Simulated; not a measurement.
**How much do the gradients of IrO₂ depend on the method?**

Cell: an entry of the Crystallography Open Database (COD), ions relaxed with PBE at fixed cell.

```
Ir O
1.0
     4.49900    0.00000    0.00000
     0.00000    4.49900    0.00000
     0.00000    0.00000    3.14600
Ir O
2 4
Direct
  0.00000 0.00000 0.00000
  0.50000 0.50000 0.50000
  0.30792 0.30792 0.00000
  0.19208 0.80792 0.50000
  0.69208 0.69208 0.00000
  0.80792 0.19208 0.50000
```

Atoms are numbered from 1 in the order listed; like atoms form one site, named after its first atom.

First run. All values are calculated (DFT, PBE, plane waves and PAW, scalar-relativistic, collinear spin, 420 eV cutoff, Γ-centred 10×10×15 k-points, Fermi–Dirac smearing 0.05 eV), not measured. Start moments as typed (μB): 1 on each Ir, none on the rest.

```
site  atom  V_zz (10²¹ V/m²)     η
  Ir     1            -12.90  0.54
   O     3             -9.68  0.20
```

Second run. The same atoms and settings, except that the functional is r2SCAN and the cutoff is 500 eV.

**Question.** What does the second run give?

**Answer.** 

```csv
site,atom,V_zz,η,change of V_zz
Ir,1,-14.28,0.64,-1.38
O,3,-9.36,0.20,+0.32
```

The largest change of V_zz is on Ir, from -12.90 to -14.28. In per cent, |V_zz| changes by +11 on Ir, -3 on O (all sites that start above 2).

The run finds no gap above 0.1 eV (a metal, or nearly one), so the gradients can move by 10 % or more with the k-mesh. Spin–orbit coupling is left out, which by the program's warning shifts gradients at and beside heavy atoms such as Ir by some per cent, and by up to a factor of two. Semilocal functionals can leave a metal where correlation in the d or f shell opens a gap in the real compound, and that would change the values at and beside Ir. The start moments die out, and the run ends without spin.
For the first run: At this cell the PBE pressure is 7 GPa, so with PBE the cell would grow if it were relaxed.
For the second run: The program didn't check the stability of this electronic state in full, so a lower one may lie near.

Run times: of two timed runs behind this (inputs of 6 atoms), the shorter needed 55 s of wall time and the longer 91 s, on one thread of Intel Xeon 6975P-C (Granite Rapids). Launch command: `dft run input.yaml --threads 1 --pin off --max-ram 3072MiB --backend cpu --events-out ev --progress --plain --runs-dir out`. The hosts were shared, and the program was a development build.
